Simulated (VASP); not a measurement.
Crystal: CrB4.

```
CELL_PARAMETERS angstrom
-1.43585 2.37410 2.74280
1.43585 -2.37410 2.74280
1.43585 2.37410 -2.74280
ATOMIC_POSITIONS crystal
Cr 0.00000 0.00000 0.00000
B 0.53740 0.34410 0.19330
B 0.46260 0.65590 0.80670
B 0.84920 0.65590 0.19330
B 0.15080 0.34410 0.80670
```

Base run:

* Program: VASP 6.6.1
* Functional: r2SCAN
* Potentials or basis: VASP PAW PBE potentials, release 64 (Cr_pv, B)
* Cutoff: 520 eV
* k mesh: 8 × 8 × 8
* Occupations: tetrahedron
* Spin: collinear spin, ferromagnetic start
* Starting moments: [3.0, 0.0, 0.0, 0.0, 0.0] μB
* Hubbard terms: Cr d U = 6 eV

Its results: band gap on the k mesh none (metal or under the smearing width); pressure 20.4 GPa; net moment 1.95 μB per cell; site moments Cr +2.68; B -0.15 μB; largest force 1.004 eV/Å.

Problem. The run is repeated on the same cell with these changes: hubbard terms from Cr d U = 6 eV to Cr d U = 5 eV. What comes out?

Solution. Band gap on the k mesh none (metal or under the smearing width); pressure 16.1 GPa; net moment 1.76 μB per cell; site moments Cr +2.33; B -0.13 μB; largest force 0.860 eV/Å.

Caveats: the PAW data sets were made with another functional, which shifts forces and pressure a little; a cell with one magnetic atom can't hold antiferromagnetic order, which such compounds often take; the U is typed as a test and isn't derived for this compound; tetrahedron occupations give inexact forces and stress in metals.

Two timed runs behind this (inputs of 5 atoms) took 13 min of wall time each, on one MPI rank of Intel Xeon 6975P-C (Granite Rapids). Launch command: `mpirun -np 1 vasp_std > vasp.out`. The hosts were shared with other jobs.
